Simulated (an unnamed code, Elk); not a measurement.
**Spin–orbit splittings in TiGa3**

```
Ti Ga
1.0
    -1.89450    1.89450    4.36700
     1.89450   -1.89450    4.36700
     1.89450    1.89450   -4.36700
Ti Ga
1 3
Direct
  0.00000 0.00000 0.00000
  0.50000 0.50000 0.00000
  0.75000 0.25000 0.50000
  0.25000 0.75000 0.50000
```

Atoms are numbered in the order listed.

The cell is COD entry 1522707, as deposited and not checked against the literature; nothing was relaxed.

Spin polarisation is left out, and whether a magnetic state lies lower isn't shown here.

All numbers are computed: DFT, PBE, all-electron APW+lo, Dirac cores, scalar-relativistic bands (Elk 11.2.3 with local patches); DFT, PBE, all-electron APW+lo, Dirac cores, scalar-relativistic bands with second-variational spin-orbit coupling (Elk 11.2.3 with local patches).

Numerical set-up: a Γ-centred 12×12×12 k mesh, Fermi–Dirac smearing of 0.0816 eV, R·Kmax = 8 on the mean sphere radius, lmax = 10, no spin polarisation; the unnamed code's LAPW agrees with Elk's plain run of this crystal in finding no gap (where the two part, Elk's levels and gaps are left out).

Levels between -6 and 4 eV, each run counted from its own valence-band top where it has a gap, else its Fermi level. Scalar levels are listed once for both spins; with the coupling every spinor state is counted. Levels near the edges of the range can cross them.

Q: At Γ (0.000, 0.000, 0.000) the scalar-relativistic levels are -3.94, -3.15, -1.28 (×2), -1.18, 0.45, 1.09, 2.09 (×2), 3.08, 3.47 (×2), 3.84. What are they with spin–orbit coupling?

A: -3.94 (×2), -3.15 (×2), -1.32 (×2), -1.24 (×2), -1.18 (×2), 0.45 (×2), 1.09 (×2), 2.03 (×2), 2.16 (×2), 3.08 (×2), 3.45 (×2), 3.50 (×2), 3.85 (×2).

Q: At P (0.250, 0.250, 0.250) the scalar-relativistic levels are -5.69 (×2), -4.53, -2.05 (×2), -1.67, 1.37, 1.76, 2.33, 2.55 (×2), 3.36. What are they with spin–orbit coupling?

A: -5.69 (×4), -4.53 (×2), -2.05 (×2), -2.04 (×2), -1.67 (×2), 1.37 (×2), 1.76 (×2), 2.33 (×2), 2.54 (×2), 2.57 (×2), 3.36 (×2).

Wall-clock times with 4 atoms in the input: unnamed code, 3.5 min, on one thread (processor not recorded). The unnamed code was a development build.
